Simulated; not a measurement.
Calculated 33S nuclear quadrupole resonance for Tl3PS4

Cell: a COD entry whose atoms were relaxed with PBE, the cell held.

Space group Pnma (No. 62); a = 8.7330, b = 10.8490, c = 8.9590 Å.

| site | Wyckoff | site symmetry | x | y | z |
| --- | --- | --- | --- | --- | --- |
| Tl1 | 8d | 1 | 0.5576 | 0.0483 | 0.1967 |
| Tl9 | 4c | .m. | 0.3808 | 0.2500 | 0.6109 |
| P | 4c | .m. | 0.2770 | 0.2500 | 0.0271 |
| S17 | 8d | 1 | 0.1596 | 0.0942 | 0.9648 |
| S25 | 4c | .m. | 0.3003 | 0.2500 | 0.2579 |
| S29 | 4c | .m. | 0.4938 | 0.2500 | 0.9367 |

One atom of each set is listed.

The numbers come from a DFT calculation (PBE, plane waves and PAW, scalar-relativistic, 420 eV cutoff, Γ-centred 3×3×3 k-points, Fermi–Dirac smearing 0.02 eV).

33S: I = 3/2, Q = -69.40 mb (year-2017 value). Static lattice, zero field.

**Question.** At which frequencies do the 33S NQR lines lie?

**Answer.** For I = 3/2 there is one line, ν = (|C_Q|/2)(1 + η²/3)^½.

```tsv
site	atoms	V_zz (10²¹ V/m²)	C_Q (MHz)	η	line frequencies (MHz)
S17	8	16.86	-28.3	0.14	14.2
S25	4	16.71	-28.0	0.01	14.0
S29	4	16.31	-27.4	0.11	13.7
```

At S17, S25 and S29 V_zz points along its bond to P (within 2°) in each case.

Run time: the run behind this (32 atoms in its input) took 2.7 min of wall time on one thread of Intel Xeon 6975P-C (Granite Rapids). The command was `dft run input.yaml --threads 1 --pin off --max-ram 3072MiB --backend cpu --events-out ev --progress --plain --runs-dir out`. The host was shared with other jobs. The program was a development build.
